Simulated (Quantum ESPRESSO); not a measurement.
Cu3Pt under changes of volume

One of the cells (12.766 Å³/atom); the others are scaled copies at fixed shape and fractional positions:

```xyz
4
Lattice="3.7100 0.0000 0.0000 0.0000 3.7100 0.0000 0.0000 0.0000 3.7100" Properties=species:S:1:pos:R:3 pbc="T T T"
Pt    0.0000    0.0000    0.0000
Cu    1.8550    1.8550    0.0000
Cu    1.8550    0.0000    1.8550
Cu    0.0000    1.8550    1.8550
```

| Item | Value |
| --- | --- |
| Program | Quantum ESPRESSO 7.5 |
| Functional | PBEsol |
| Potentials or basis | GBRV 1.5 PBEsol |
| Cutoff | 762 eV |
| Density cutoff | 6095 eV |
| k mesh | 7 × 7 × 7 |
| Occupations | fermi-dirac, width 0.05 eV |
| Spin | no spin polarisation |

```tsv
volume (Å³/atom)	energy over the lowest point (meV/atom)	pressure (GPa)
12.000	?	?
12.256	0.00	1.3
12.511	0.44	-2.7
12.766	6.92	-6.2
13.022	18.76	-9.4
13.277	35.29	-12.2
13.532	55.98	-14.6
```

Problem. What does the run at 12.000 Å³/atom give?

Solution. Energy over the lowest point 6.44 meV/atom; pressure 5.9 GPa.

Worked out: A Birch-Murnaghan fit of order 3 (a polynomial in V^(-2/3)) to the other rows has its minimum at 12.36 Å³/atom with B0 = V·E''(V) = 197 GPa and B' = 4.9. It gives 6.40 meV/atom at 12.000 Å³/atom, against the run's 6.44, and -dE/dV = 6.3 GPa, against 5.9.

Energies are extrapolated to zero smearing.

Cost: 7 timed runs behind this (PBEsol single point; inputs of 4 atoms) took 37 to 42 s of wall time each (median 38 s), on 2 MPI ranks of Arm Neoverse V1. Launch command: `OMP_NUM_THREADS=1 mpirun -n 2 pw.x -nk 2 -in pw.in > pw.out`. The hosts were shared with other jobs.
